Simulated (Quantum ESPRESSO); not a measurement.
# TiAs (P6_3/mmc) in Quantum ESPRESSO: a series of runs, part 2 of 2

Quantum ESPRESSO 7.5. The steps go on from the part before.

**3. Single point, r2SCAN, 16.60 Å³/atom**

pw.in reads:

```
&CONTROL
  calculation = 'scf'
  prefix = 'pwscf'
  outdir = './tmp'
  pseudo_dir = './pseudo'
  tprnfor = .true.
  tstress = .true.
  disk_io = 'nowf'
/
&SYSTEM
  ibrav = 0
  nat = 4
  ntyp = 2
  ecutwfc = 70
  nbnd = 25
  input_dft = 'r2scan'
  occupations = 'smearing'
  smearing = 'fd'
  degauss = 0.00367493
  nosym = .true.
  nr1 = 48
  nr2 = 48
  nr3 = 72
/
&ELECTRONS
  conv_thr = 1d-08
  electron_maxstep = 120
  mixing_beta = 0.5
/
ATOMIC_SPECIES
As    74.9216 As_ONCV_PBE-1.2.upf
Ti    47.8670 Ti_ONCV_PBE-1.2.upf
CELL_PARAMETERS angstrom
   3.6050605546    0.0000000000    0.0000000000
  -1.8025302773    3.1220740225    0.0000000000
   0.0000000000    0.0000000000    5.9007005559
ATOMIC_POSITIONS crystal
As     0.3333333333    0.6666666667    0.2500000000
As     0.6666666667    0.3333333333    0.7500000000
Ti     0.0000000000    0.0000000000    0.0000000000
Ti     0.0000000000    0.0000000000    0.5000000000
K_POINTS automatic
6 6 4 0 0 0
```

Potentials or basis: SG15 PBE 1.2.

The run is started by

```
OMP_NUM_THREADS=1 mpirun -n 2 pw.x -nk 2 -in pw.in > pw.out
```

pw.out:

```text
This program is part of the open-source Quantum ESPRESSO suite
     for quantum simulation of materials; please cite
         "P. Giannozzi et al., J. Phys.:Condens. Matter 21 395502 (2009);
         "P. Giannozzi et al., J. Phys.:Condens. Matter 29 465901 (2017);
         "P. Giannozzi et al., J. Chem. Phys. 152 154105 (2020);
     in publications or presentations arising from this work. More details at

     IMPORTANT: XC functional enforced from input :
     Exchange-correlation= R2SCAN
                           (   0   0   0   0   0 497 498)
     Any further DFT definition will be discarded
     Please, verify this is what you really want

     K-points division:     npool     =       2
     Subspace diagonalization in iterative solution of the eigenvalue problem:
     a serial algorithm will be used

     G-vector sticks info
     --------------------
     sticks:   dense  smooth     PW     G-vecs:    dense   smooth      PW
[... 786 lines left out ...]
     0.8793   0.8793   6.5233   6.5233   9.5350   9.5350   9.8520   9.8520
    12.1721  12.1721  14.0091  14.0092  14.3886  14.3886  15.6503  15.6503
    17.0804

     the Fermi energy is    12.5245 ev

!    total energy              =    -256.45317471 Ry
     estimated scf accuracy    <          7.1E-10 Ry
     smearing contrib. (-TS)   =      -0.00170083 Ry
     internal energy E=F+TS    =    -256.45147388 Ry

     The total energy is F=E-TS. E is the sum of the following terms:
     one-electron contribution =     -94.07163516 Ry
     hartree contribution      =      58.94412390 Ry
     xc contribution           =     -35.40553626 Ry
     ewald contribution        =    -185.91842637 Ry

     convergence has been achieved in  13 iterations

     Forces acting on atoms (cartesian axes, Ry/au):

     atom    1 type  1   force =     0.00000001   -0.00000005   -0.00000075
     atom    2 type  1   force =    -0.00000002    0.00000003    0.00000043
     atom    3 type  2   force =    -0.00000001    0.00000003   -0.00000023
     atom    4 type  2   force =     0.00000001   -0.00000000    0.00000055

     Total force =     0.000001     Total SCF correction =     0.000023
     SCF correction compared to forces is large: reduce conv_thr to get better values

     Computing stress (Cartesian axis) and pressure

          total   stress  (Ry/bohr**3)                   (kbar)     P=       90.51
   0.00055883  -0.00000000  -0.00000000           82.21       -0.00       -0.00
  -0.00000000   0.00055883   0.00000000           -0.00       82.21        0.00
  -0.00000000   0.00000000   0.00072824           -0.00        0.00      107.13

=------------------------------------------------------------------------------=
   JOB DONE.
=------------------------------------------------------------------------------=
```

What came out:

| Item | Value |
| --- | --- |
| Free energy | -3489.2232 eV |
| Pressure | 9.1 GPa |
| Band gap on the k mesh | none (metal or under the smearing width) |

Caveat: the k mesh is coarse; the potentials were made for another functional, which shifts forces and pressure.

**4. Single point, r2SCAN, 16.96 Å³/atom**

pw.in: that of step 3 with these lines changed.

```diff
@@ -33,5 +33,5 @@
 CELL_PARAMETERS angstrom
-   3.6050605546    0.0000000000    0.0000000000
-  -1.8025302773    3.1220740225    0.0000000000
-   0.0000000000    0.0000000000    5.9007005559
+   3.6304491415    0.0000000000    0.0000000000
+  -1.8152245707    3.1440611837    0.0000000000
+   0.0000000000    0.0000000000    5.9422561543
 ATOMIC_POSITIONS crystal
```

The run is started by

```
OMP_NUM_THREADS=1 mpirun -n 2 pw.x -nk 2 -in pw.in > pw.out
```

It converged, with:

```
Free energy            : -3489.2884 eV
Pressure               : 5.8 GPa
Band gap on the k mesh : none (metal or under the smearing width)
```

Caveat: the k mesh is coarse; the potentials were made for another functional, which shifts forces and pressure.

**5. Single point, r2SCAN, 17.31 Å³/atom**

pw.in: that of step 4 with these lines changed.

```diff
@@ -33,5 +33,5 @@
 CELL_PARAMETERS angstrom
-   3.6304491415    0.0000000000    0.0000000000
-  -1.8152245707    3.1440611837    0.0000000000
-   0.0000000000    0.0000000000    5.9422561543
+   3.6554875130    0.0000000000    0.0000000000
+  -1.8277437565    3.1657450495    0.0000000000
+   0.0000000000    0.0000000000    5.9832385263
 ATOMIC_POSITIONS crystal
```

The run is started by

```
OMP_NUM_THREADS=1 mpirun -n 2 pw.x -nk 2 -in pw.in > pw.out
```

The run converged. Its results:

| Property | Result |
| --- | --- |
| Free energy | -3489.3261 eV |
| Pressure | 2.8 GPa |
| Band gap on the k mesh | none (metal or under the smearing width) |

Caveat: the k mesh is coarse; the potentials were made for another functional, which shifts forces and pressure.

**6. Single point, r2SCAN, 17.66 Å³/atom**

pw.in: that of step 5 with these lines changed.

```diff
@@ -33,5 +33,5 @@
 CELL_PARAMETERS angstrom
-   3.6554875130    0.0000000000    0.0000000000
-  -1.8277437565    3.1657450495    0.0000000000
-   0.0000000000    0.0000000000    5.9832385263
+   3.6801875022    0.0000000000    0.0000000000
+  -1.8400937511    3.1871358676    0.0000000000
+   0.0000000000    0.0000000000    6.0236670400
 ATOMIC_POSITIONS crystal
```

Potentials or basis: SG15 PBE 1.2.

The run is started by

```
OMP_NUM_THREADS=1 mpirun -n 2 pw.x -nk 2 -in pw.in > pw.out
```

The run converged. Its results:

```
Free energy            : -3489.3392 eV
Pressure               : 0.2 GPa
Band gap on the k mesh : none (metal or under the smearing width)
```

Caveat: the k mesh is coarse; the potentials were made for another functional, which shifts forces and pressure.

**7. Single point, r2SCAN, 18.02 Å³/atom**

pw.in: that of step 6 with these lines changed.

```diff
@@ -33,5 +33,5 @@
 CELL_PARAMETERS angstrom
-   3.6801875022    0.0000000000    0.0000000000
-  -1.8400937511    3.1871358676    0.0000000000
-   0.0000000000    0.0000000000    6.0236670400
+   3.7045603152    0.0000000000    0.0000000000
+  -1.8522801576    3.2082433428    0.0000000000
+   0.0000000000    0.0000000000    6.0635600373
 ATOMIC_POSITIONS crystal
```

The run is started by

```
OMP_NUM_THREADS=1 mpirun -n 2 pw.x -nk 2 -in pw.in > pw.out
```

Results (log left out):

| Quantity | Value |
| --- | --- |
| Free energy | -3489.3300 eV |
| Pressure | -2.2 GPa |
| Band gap on the k mesh | none (metal or under the smearing width) |

Caveat: the k mesh is coarse; the potentials were made for another functional, which shifts forces and pressure.

**8. Single point, r2SCAN, 18.37 Å³/atom**

pw.in: that of step 7 with these lines changed.

```diff
@@ -33,5 +33,5 @@
 CELL_PARAMETERS angstrom
-   3.7045603152    0.0000000000    0.0000000000
-  -1.8522801576    3.2082433428    0.0000000000
-   0.0000000000    0.0000000000    6.0635600373
+   3.7286165757    0.0000000000    0.0000000000
+  -1.8643082878    3.2290766755    0.0000000000
+   0.0000000000    0.0000000000    6.1029349071
 ATOMIC_POSITIONS crystal
```

The run is started by

```
OMP_NUM_THREADS=1 mpirun -n 2 pw.x -nk 2 -in pw.in > pw.out
```

The run converged. Its results:

```
Free energy            : -3489.3007 eV
Pressure               : -4.4 GPa
Band gap on the k mesh : none (metal or under the smearing width)
```

Caveat: the k mesh is coarse; the potentials were made for another functional, which shifts forces and pressure.

**9. Equation of state, r2SCAN**

Potentials or basis: SG15 PBE 1.2.

This step only gathers the single runs of the series.

Results:

```
Equilibrium volume                        : 17.69 Å³/atom
Bulk modulus at fixed shape and positions : 125 GPa
Pressure derivative of the bulk modulus   : 4.2
```

Energy against volume, from the lowest point:
| volume (Å³/atom) | energy (meV/atom) |
| --- | --- |
| 16.603 | 29.00 |
| 16.957 | 12.70 |
| 17.310 | 3.26 |
| 17.663 | 0.00 |
| 18.017 | 2.31 |
| 18.370 | 9.63 |

Caveat: the potentials were made for another functional, which shifts forces and pressure; the cell was scaled at fixed shape and fractional positions, which overstates the stiffness of a crystal with free parameters, most of all of layers and chains.
